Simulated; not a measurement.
Runs of the program on ScF3. The structure is cubic, space group Pm-3m (No. 221). Conventional cell: a = 4.012 Å, b = 4.012 Å, c = 4.012 Å, α = 90.00°, β = 90.00°, γ = 90.00°. Around Sc (site symmetry m-3m) lie 6 F at 2.01 Å. Around F (site symmetry 4/mmm) lie 2 Sc at 2.01 Å.

```csv
task,level,spin,U,cell,k mesh,cutoff (eV),smearing,start of the occupations,double counting,hubbard projectors,passes for which the start of the occupations is held,basis error allowed,gap on the mesh (eV),pressure (GPa)
single point,PBE,off,-,as given,7 × 7 × 7,384,fermi-dirac 0.05 eV,-,-,-,-,0.001 eV/atom,6.37,3.7
phonons,r2SCAN+U,off,Sc d U = 8 eV,as given,7 × 7 × 7,407,fermi-dirac 0.01 eV,auto,fll,ortho-atomic,-,0.001 eV/atom,(a),-
single point,PBE,off,-,as given,5 × 5 × 5,338,fermi-dirac 0.02 eV,-,-,-,-,0.003 eV/atom,6.40,3.7
density of states,PBEsol+U,"collinear, random start",Sc d U = 3 eV,volume scaled by 0.96,7 × 7 × 7,425,gaussian 0.1 eV,random,fll,ortho-atomic,12,0.0005 eV/atom,7.25,7.5
single point,PBE,off,-,"atoms moved at random, drawn with an rms of 0.05 Å",7 × 7 × 7,410,fermi-dirac 0.05 eV,-,-,-,-,0.001 eV/atom,6.40,4.1
```

Alike in all rows: potentials or basis all-electron LAPW, scalar-relativistic.

Question: Fill in the values left out.

Answer: (a) 8.33.

Caveats: an odd mesh through Γ misses points on the zone boundary, where band edges often lie; U is the effective U less J, on atomic orbitals that reach past the spheres (some runs); the typed start of the occupations wasn't kept (some runs); the starting moments weren't kept (some runs).

The runs don't all hold the same shells in valence.

Cost: 5 timed runs behind this needed 3.4 s to 5.5 min of wall time each (median 91 s), on 2 threads of Arm Neoverse V2 or Intel Xeon at 2.5 GHz (Skylake/Cascade Lake). Among them: PBE single point (3 runs, 4 atoms), 3.4 s to 3.4 min each; r2SCAN+U phonon run, 91 s. Launch command: `dft run input.yaml --threads 2 --pin off --max-ram 6144MiB --backend cpu --events-out ev --progress --plain --runs-dir out`. The times give a sense of scale, and aren't a controlled comparison. The hosts were shared, and the program was a development build.
